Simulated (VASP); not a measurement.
# BaO (P6_3/mmc) in VASP: Born charges and dielectric tensor with RPBE

Aim: the Born charges and dielectric tensor of BaO with RPBE.

Everything below comes from runs of VASP 6.6.1. Logs are shortened: lines on timing, memory, paths and dates and some standing lists are left out, and cuts for length are marked.

### 1 The crystal as given

Symmetry: P6_3/mmc, No. 194, hexagonal system. Conventional cell: a = 3.896 Å, b = 3.896 Å, c = 6.763 Å, α = 90.00°, β = 90.00°, γ = 120.00°. Ba (site symmetry -6m2) has 6 O at 2.81 Å as nearest neighbours. Around O (site symmetry -3m) lie 6 Ba at 2.81 Å.

The cell comes from a database or a generator and needn't be the stable form of this composition.

### 2 Born charges and dielectric tensor, RPBE

File INCAR:

```
SYSTEM = BaO
PREC = Accurate ; ENCUT = 600
EDIFF = 1E-8 ; ISMEAR = 0
SIGMA = 0.02 ; LREAL = .False.
LASPH = .True. ; NELM = 100
ALGO = Normal ; ISIF = 2
LWAVE = .False. ; LCHARG = .False.
GGA = RP ; LEPSILON = .True.
IBRION = 8 ; NSW = 1
```

File KPOINTS:

```
Automatic mesh
0
Gamma
  9 9 4
  0 0 0
```

File POSCAR:

```
BaO
1.0
    3.8964800000      0.0000000000      0.0000000000
   -1.9482400000      3.3744500000      0.0000000000
    0.0000000000      0.0000000000      6.7634100000
Ba O
2 2
Direct
    0.3333300000      0.6666700000      0.2500000000
    0.6666700000      0.3333300000      0.7500000000
    1.0000000000      0.0000000000      0.5000000000
    0.0000000000      0.0000000000      0.0000000000
```

Potentials or basis: VASP PAW PBE potentials, release 64 (Ba_sv, O).

Started as:

```bash
cat potpaw_PBE.64/Ba_sv/POTCAR potpaw_PBE.64/O/POTCAR > POTCAR
mpirun -np 1 vasp_std > vasp.out
```

OUTCAR:

```text
SYSTEM = BaO
   PREC = Accurate
   ENCUT = 600
   EDIFF = 1E-8
   ISMEAR = 0
   LREAL = .False.
   LASPH = .True.
   NELM = 100
   ISIF = 2
   GGA = RP
   LEPSILON = .True.
   IBRION = 8
   NSW = 1

 ion  position               nearest neighbor table
   1  0.333  0.667  0.250-   3 2.81   4 2.81   3 2.81   4 2.81   3 2.81   4 2.81   2 4.06   2 4.06
                             2 4.06   2 4.06   2 4.06   2 4.06
   2  0.667  0.333  0.750-   3 2.81   4 2.81   3 2.81   4 2.81   3 2.81   4 2.81   1 4.06   1 4.06
                             1 4.06   1 4.06   1 4.06   1 4.06
   3  0.000  0.000  0.500-   1 2.81   2 2.81   1 2.81   2 2.81   2 2.81   1 2.81
   4  0.000  0.000  0.000-   1 2.81   2 2.81   1 2.81   2 2.81   2 2.81   1 2.81

  LATTYP: Found a hexagonal cell.
 ALAT       =     3.8964800000
 C/A-ratio  =     1.7357743399

  Lattice vectors:

 A1 = (   3.8964800000,   0.0000000000,   0.0000000000)
 A2 = (  -1.9482400000,   3.3744500000,   0.0000000000)
 A3 = (   0.0000000000,   0.0000000000,   6.7634100000)

Analysis of symmetry for initial positions (statically):
=====================================================================
 Subroutine PRICEL returns:
 Original cell was already a primitive cell.

 Routine SETGRP: Setting up the symmetry group for a
 hexagonal supercell.

 Subroutine GETGRP returns: Found  8 space group operations
 (whereof  4 operations were pure point group operations)
 out of a pool of 24 trial point group operations.

The static configuration has the point symmetry C_2h.
 The point group associated with its full space group is D_2h.

Analysis of symmetry for dynamics (positions and initial velocities):
=====================================================================
 Subroutine PRICEL returns:
 Original cell was already a primitive cell.

 Routine SETGRP: Setting up the symmetry group for a
 hexagonal supercell.

 Subroutine GETGRP returns: Found  8 space group operations
 (whereof  4 operations were pure point group operations)
 out of a pool of 24 trial point group operations.

The dynamic configuration has the point symmetry C_2h.
 The point group associated with its full space group is D_2h.

 Subroutine INISYM returns: Found  8 space group operations
 (whereof  4 operations are pure point group operations),
 and found     1 'primitive' translations

----------------------------------------------------------------------------------------

                                     Primitive cell

  volume of cell :      88.9285

  direct lattice vectors                    reciprocal lattice vectors
     3.896480000  0.000000000  0.000000000     0.256641892  0.148172295  0.000000000
    -1.948240000  3.374450000  0.000000000     0.000000000  0.296344589  0.000000000
     0.000000000  0.000000000  6.763410000     0.000000000  0.000000000  0.147854411

  length of vectors
     3.896480000  3.896479424  6.763410000     0.296344546  0.296344589  0.147854411

  position of ions in fractional coordinates (direct lattice)
     0.333330000  0.666670000  0.250000000
     0.666670000  0.333330000  0.750000000
     0.000000000  0.000000000  0.500000000
     0.000000000  0.000000000  0.000000000

[... 753 lines left out ...]

------------------------ aborting loop because EDIFF is reached ----------------------------------------

[... ionic steps 11 to 11 ...]

--------------------------------------- Ionic step       12  -------------------------------------------

 Free energy of the ion-electron system (eV)
  ---------------------------------------------------
  ---------------------------------------------------
  free energy    TOTEN  =        -0.37722272 eV

  energy without entropy =       -0.37722272

------------------------ aborting loop because EDIFF is reached ----------------------------------------

 INTERNAL STRAIN TENSOR  FOR ION    3  DIRECTION 3   (eV/Angst):
 -----------------------------------------------------------------------------
     0.00300 -0.00564 -0.00398
    -0.00564 -0.00351  0.00230
    -0.00396  0.00229  0.00660

 MACROSCOPIC STATIC DIELECTRIC TENSOR (including local field effects in DFT)
 ------------------------------------------------------
           4.324035    -0.000026    -0.000000
          -0.000026     4.324003     0.000000
          -0.000000    -0.000000     4.616260
 ------------------------------------------------------

 PIEZOELECTRIC TENSOR (including local field effects)  for field in x, y, z        (e  Angst)
          XX          YY          ZZ          XY          YZ          ZX
  --------------------------------------------------------------------------------
  x     0.00000     0.00000     0.00000     0.00000     0.00000     0.00000
  y     0.00000     0.00000     0.00000     0.00000     0.00000     0.00000
  z     0.00000     0.00000     0.00000     0.00000     0.00000     0.00000

 PIEZOELECTRIC TENSOR (including local field effects)  for field in x, y, z        (C/m^2)
          XX          YY          ZZ          XY          YZ          ZX
  --------------------------------------------------------------------------------
  x     0.00000     0.00000     0.00000     0.00000     0.00000     0.00000
  y     0.00000     0.00000     0.00000     0.00000     0.00000     0.00000
  z     0.00000     0.00000     0.00000     0.00000     0.00000     0.00000

 BORN EFFECTIVE CHARGES (including local field effects) (in |e|, cummulative output)
 ---------------------------------------------------------------------------------
 ion    1
    1     2.41633    -0.00005     0.00000
    2    -0.00005     2.41627     0.00000
    3     0.00000     0.00000     2.86796
 ion    2
    1     2.41633    -0.00005     0.00000
    2    -0.00005     2.41627     0.00000
    3     0.00000     0.00000     2.86796
 ion    3
    1    -2.41633     0.00005     0.00004
    2     0.00005    -2.41627    -0.00003
    3     0.00003    -0.00002    -2.86796
 ion    4
    1    -2.41633     0.00005    -0.00004
    2     0.00005    -2.41627     0.00003
    3    -0.00003     0.00002    -2.86796

 INTERNAL STRAIN TENSOR FOR ION    4 for displacements in x,y,z  (eV/Angst):
          X           Y           Z          XY          YZ          ZX
  --------------------------------------------------------------------------------
  x     0.00000     0.00000     0.00000     0.00000     0.00000     0.00000
  y     0.00000     0.00000     0.00000     0.00000     0.00000     0.00000
  z     0.00000     0.00000     0.00000     0.00000     0.00000     0.00000

 SECOND DERIVATIVES (NOT SYMMETRIZED)
 ------------------------------------
               1X          1Y          1Z          2X          2Y          2Z          3X          3Y          3Z          4X          4Y          4Z
  1X    -2.156862   -0.000161    0.000000    0.418538   -0.000043    0.000000    0.869162    0.000102    0.000469    0.869162    0.000102   -0.000469
  1Y    -0.000161   -2.157048    0.000000   -0.000043    0.418489    0.000000    0.000102    0.869279   -0.000271    0.000102    0.869279    0.000271
  1Z     0.000000    0.000000   -6.769045   -0.000000   -0.000000    6.165221    0.001062   -0.000613    0.301912   -0.001062    0.000613    0.301912
  2X     0.418538   -0.000043    0.000000   -2.156862   -0.000161    0.000000    0.869162    0.000102    0.000469    0.869162    0.000102   -0.000469
  2Y    -0.000043    0.418489    0.000000   -0.000161   -2.157048    0.000000    0.000102    0.869279   -0.000271    0.000102    0.869279    0.000271
  2Z    -0.000000   -0.000000    6.165221    0.000000    0.000000   -6.769045    0.001062   -0.000613    0.301912   -0.001062    0.000613    0.301912
  3X     0.858859    0.000183   -0.000107    0.858859    0.000183   -0.000107   -1.316558   -0.000168   -0.000150   -0.401160   -0.000198    0.000364
  3Y     0.000183    0.859070    0.000062    0.000183    0.859070    0.000062   -0.000168   -1.316751    0.000087   -0.000198   -0.401388   -0.000210
  3Z    -0.000215    0.000124    0.294717   -0.000215    0.000124    0.294717    0.000471   -0.000272   -4.890154   -0.000042    0.000024    4.300720
  4X     0.858859    0.000183    0.000107    0.858859    0.000183    0.000107   -0.401160   -0.000198   -0.000364   -1.316558   -0.000168    0.000150
  4Y     0.000183    0.859070   -0.000062    0.000183    0.859070   -0.000062   -0.000198   -0.401388    0.000210   -0.000168   -1.316751   -0.000087
  4Z     0.000215   -0.000124    0.294717    0.000215   -0.000124    0.294717    0.000042   -0.000024    4.300720   -0.000471    0.000272   -4.890154

 Eigenvectors and eigenvalues of the dynamical matrix
 ----------------------------------------------------

   1 f  =   11.848658 THz    74.447312 2PiTHz  395.228677 cm-1    49.002089 meV
             X         Y         Z           dx          dy          dz
     -0.000019  2.249645  1.690853     0.000007   -0.000004   -0.000000
      1.948259  1.124805  5.072558     0.000007   -0.000004   -0.000000
      0.000000  0.000000  3.381705    -0.000005    0.000003   -0.707107
      0.000000  0.000000  0.000000    -0.000005    0.000003    0.707107
[... 71 lines left out ...]
  12 f/i=    0.011987 THz     0.075319 2PiTHz    0.399857 cm-1     0.049576 meV
             X         Y         Z           dx          dy          dz
     -0.000019  2.249645  1.690853    -0.000000   -0.000000    0.668341
      1.948259  1.124805  5.072558    -0.000000   -0.000000    0.668341
      0.000000  0.000000  3.381705     0.000330   -0.000190    0.230910
      0.000000  0.000000  0.000000    -0.000330    0.000190    0.230910

--------------------------------------------------------------------------------------------------------

 MACROSCOPIC STATIC DIELECTRIC TENSOR IONIC CONTRIBUTION
 ------------------------------------------------------
          13.750229    -0.002793     0.000000
          -0.002793    13.746999     0.000000
           0.000000     0.000000    56.100488
 ------------------------------------------------------

 ELASTIC MODULI CONTR FROM IONIC RELAXATION (kBar)
 Direction    XX          YY          ZZ          XY          YZ          ZX
 --------------------------------------------------------------------------------
 XX         -15.9250     15.9464      0.0100      0.4989      0.0000     -0.0000
 YY          15.9464    -15.9678     -0.0101     -0.5360     -0.0000      0.0000
 ZZ           0.0100     -0.0101     -0.0000     -0.0174      0.0000     -0.0000
 XY           0.4989     -0.5360     -0.0174    -15.4441      0.0000     -0.0000
 YZ           0.0000     -0.0000      0.0000      0.0000     -0.0000      0.0000
 ZX          -0.0000      0.0000     -0.0000     -0.0000      0.0000     -0.0001
 --------------------------------------------------------------------------------

 PIEZOELECTRIC TENSOR IONIC CONTR  for field in x, y, z        (C/m^2)
          XX          YY          ZZ          XY          YZ          ZX
  --------------------------------------------------------------------------------
  x    -0.00000     0.00000    -0.00000     0.00000     0.00000    -0.00000
  y    -0.00000    -0.00000     0.00000     0.00000     0.00000    -0.00000
  z     0.00000    -0.00000     0.00000     0.00000     0.00000    -0.00000
```

Run time: 29 min. Hardware: 1 thread of Intel Xeon 6975P-C (Granite Rapids), shared host; peak memory 0.91 GiB.

What came out:

```yaml
Band_gap_on_the_k_mesh: 2.50 eV, indirect (least direct gap 2.62 eV)
Electronic_dielectric_tensor_diagonal: 4.32, 4.32, 4.62
Born_charges_mean_of_the_diagonal: Ba +2.57; O -2.57 e
Highest_phonon_frequency_at_Γ_LO-TO_splitting_left_out: 395 cm⁻¹
```

Levels at points of the mesh, in eV from the valence-band top:
| k point | band 13 | band 14 | band 15 | band 16 | band 17 | band 18 | band 19 | band 20 |
| --- | --- | --- | --- | --- | --- | --- | --- | --- |
| (0.00, 0.00, 0.00) | -0.93 | -0.78 | -0.78 | 0.00 | 3.02 | 3.93 | 4.10 | 4.99 |
| (0.00, 0.00, 0.50) | -0.89 | -0.89 | -0.89 | -0.89 | 4.00 | 4.00 | 5.32 | 5.32 |

Phonon frequencies in cm⁻¹ (negative: imaginary):
```csv
q point,frequencies
"(0.000, 0.000, 0.000)",0 0 0 71 71 106 125 125 160 181 181 395
```

Electronic dielectric tensor:
```
4.32 0.00 0.00
0.00 4.32 0.00
0.00 0.00 4.62
```

Born effective charge tensors (e):
atom 1, Ba
```
2.42 0.00 0.00
0.00 2.42 0.00
0.00 0.00 2.87
```
atom 2, Ba
```
2.42 0.00 0.00
0.00 2.42 0.00
0.00 0.00 2.87
```
atom 3, O
```
-2.42  0.00  0.00
 0.00 -2.42  0.00
 0.00  0.00 -2.87
```
atom 4, O
```
-2.42  0.00  0.00
 0.00 -2.42  0.00
 0.00  0.00 -2.87
```

Caveat: spin-orbit coupling is left out, which moves the levels of the heavy elements; an odd mesh through Γ misses points on the zone boundary, where band edges often lie.
